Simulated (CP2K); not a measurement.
Runs of CP2K 2026.2 on TiC. The structure is cubic, space group Fm-3m (No. 225). Conventional cell: a = 4.331 Å, b = 4.331 Å, c = 4.331 Å, α = 90.00°, β = 90.00°, γ = 90.00°. Around Ti (site symmetry m-3m) lie 6 C at 2.17 Å. Around C (site symmetry m-3m) lie 6 Ti at 2.17 Å. The cell is a database's computed one.

| level | gap on the mesh (eV) | pressure (GPa) | relaxed volume (Å³/atom) |
| --- | --- | --- | --- |
| LDA | none | 0.0 | (a) |
| PBEsol | none | 0.0 | 9.94 |
| PBE | none | 0.0 | 10.19 |
| PW91 | none | 0.0 | 10.19 |

Alike in all rows: task relaxation of cell and atoms; potentials or basis POTENTIAL_UZH Ti GTH-PBE-q12, C GTH-PBE-q4; TZVP-MOLOPT-PBE-GTH basis; no spin polarisation; cell relaxed; k mesh 8 × 8 × 8; smearing fermi-dirac 0.05 eV.

Fill in the values left out.

(a) 9.80.

Caveats: the basis of atomic orbitals isn't converged, which shifts pressures, moduli and gaps; the run breaks the cell's symmetry a little; the potentials were made for another functional, which shifts forces and pressure (some runs).

A gap of «none» marks a metal or a gap under the smearing width.

Wall times with 2 atoms in the input: PBE cell relaxation, 3.1 min; PBEsol cell relaxation, 4.4 min; PW91 cell relaxation, 4.5 min; LDA cell relaxation, 5.4 min. They ran on one thread of Arm Neoverse V2. This isn't a like-for-like benchmark. The hosts were shared with other jobs, which can slow a run.
